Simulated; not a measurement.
Li4HN:

```
N Li H
1.0
    -2.43825    2.43825    4.93845
     2.43825   -2.43825    4.93845
     2.43825    2.43825   -4.93845
N Li H
2 8 2
Direct
  0.00000 0.00000 0.00000
  0.75000 0.25000 0.50000
  0.78710 0.29870 0.89960
  0.63750 0.03710 0.98840
  0.39910 0.88750 0.10040
  0.04870 0.64910 0.01160
  0.96290 0.95130 0.60040
  0.11250 0.21290 0.51160
  0.35090 0.36250 0.39960
  0.70130 0.60090 0.48840
  0.50000 0.50000 0.00000
  0.25000 0.75000 0.50000
```

| Item | Value |
| --- | --- |
| Program | unnamed code |
| Task | single point |
| Functional | PBE |
| Potentials or basis | built-in PAW |
| Cutoff | 420 eV (not typed: the program's choice for these potentials) |
| k mesh | 8 × 8 × 8 |
| Occupations | fermi-dirac, width 0.05 eV |
| Spin | no spin polarisation |

On this cell: pressure -0.3 GPa; largest force 0.059 eV/Å; band gap on the k mesh 2.07 eV, indirect (least direct gap 2.44 eV).

The same run follows on a disturbed copy (atoms moved at random, drawn with an rms of 0.05 Å):

```
N Li H
1.0
    -2.43825    2.43825    4.93845
     2.43825   -2.43825    4.93845
     2.43825    2.43825   -4.93845
N Li H
2 8 2
Direct
  0.99901 0.99345 0.00182
  0.75466 0.24508 0.50321
  0.79972 0.30445 0.91927
  0.63560 0.03498 0.97920
  0.39614 0.88126 0.10009
  0.04228 0.64944 0.00429
  0.95836 0.94645 0.60346
  0.11493 0.20449 0.51049
  0.34057 0.35288 0.38706
  0.69979 0.59466 0.49062
  0.50162 0.50358 0.00141
  0.25354 0.74713 0.49416
```

Q: What changes?

A: The energy moves by +4.5 meV/atom; pressure -0.2 GPa; largest force 0.340 eV/Å; band gap on the k mesh 2.08 eV, indirect (least direct gap 2.45 eV).

Forces on the atoms (eV/Å):
```
N    0.001 -0.131  0.264
N    0.033 -0.205 -0.080
Li   0.015 -0.298  0.075
Li   0.103  0.093 -0.245
Li  -0.032  0.149  0.128
Li  -0.015  0.266 -0.211
Li  -0.148 -0.055  0.151
Li   0.102  0.043 -0.100
Li   0.080  0.291  0.150
Li  -0.084 -0.214  0.056
H   -0.055  0.095 -0.085
H    0.003 -0.035 -0.104
```

Stress tensor (GPa, compression positive):
```
-0.10  0.00  0.04
 0.00 -0.26 -0.15
 0.04 -0.15 -0.27
```

A k mesh can miss the band edges.

Timing: of two timed runs behind this (PBE single point; inputs of 12 atoms), the shorter took 2.9 s of wall time and the longer 14 s, on 4 threads of Arm Neoverse V2. Launch command: `dft run input.yaml --threads 4 --pin off --max-ram 10240MiB --backend cpu --events-out ev --progress --plain --runs-dir out`. The hosts were shared with other jobs. The program was a development build.
